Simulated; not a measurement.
Which way does HfO2 + TiTe2 ⇌ HfTe2 + TiO2 run?

Plane-wave DFT with scalar-relativistic PAW potentials, cutoff 500 eV, Γ-centred meshes chosen by cell and gap, Gaussian smearing with energies taken to zero width. Every cell was relaxed (cell and atoms) in a run of its own, within the symmetry of its start. Functional: r2SCAN.

Total energies hold large constants for each element; a whole number of eV per atom of each element is taken off below, which cancels in a balanced reaction.

```tsv
compound	lowest structure computed	structures tried	V (Å³/atom)	gap on mesh (eV)	E (eV per formula unit, common shift removed)
HfO2	P2_1/c	12	11.54	4.59	-11.4342
TiTe2	P-3m1	4	28.79	0.00	-2.5135
HfTe2	P-3m1	3	32.49	0.00	-2.6883
TiO2	I4_1/amd	17	11.40	2.57	-10.3316
```

Q: Work out the reaction energy at 0 K.

A: ΔE = E(HfTe2) + E(TiO2) − E(HfO2) − E(TiTe2) = 0.928 eV, or 90 kJ per mole of reaction (155 meV/atom). The left side is lower: Hf takes O and Ti takes Te. Pauling's electronegativities (Hf 1.3, Ti 1.54; O 3.44, Te 2.1) would pair Hf with O, the most ionic bond; the result follows that. All four are computed as solids; where they are solids at ordinary conditions entropy changes little. A lower structure that wasn't tried would shift the value, and mixed crystals may lie lower than either side.

Spin-orbit coupling is left out, which matters for the bands of heavy elements. Each cell of HfTe2 holds layers, and r2SCAN describes their binding at middle range but leaves out its long-range dispersion part.

Time and hardware: 4 timed runs behind this (r2SCAN cell relaxation; inputs of 3 to 12 atoms) took 88 s to 6.3 min of wall time each, on 1 to 2 threads of various AMD EPYC, Arm Neoverse and Intel Xeon processors. Launch command of the longest: `dft run input.yaml --threads 2 --pin off --max-ram 5120MiB --backend cpu --events-out ev --progress --plain --runs-dir out`. The hosts were shared, so the times are rough. The program was a development build.
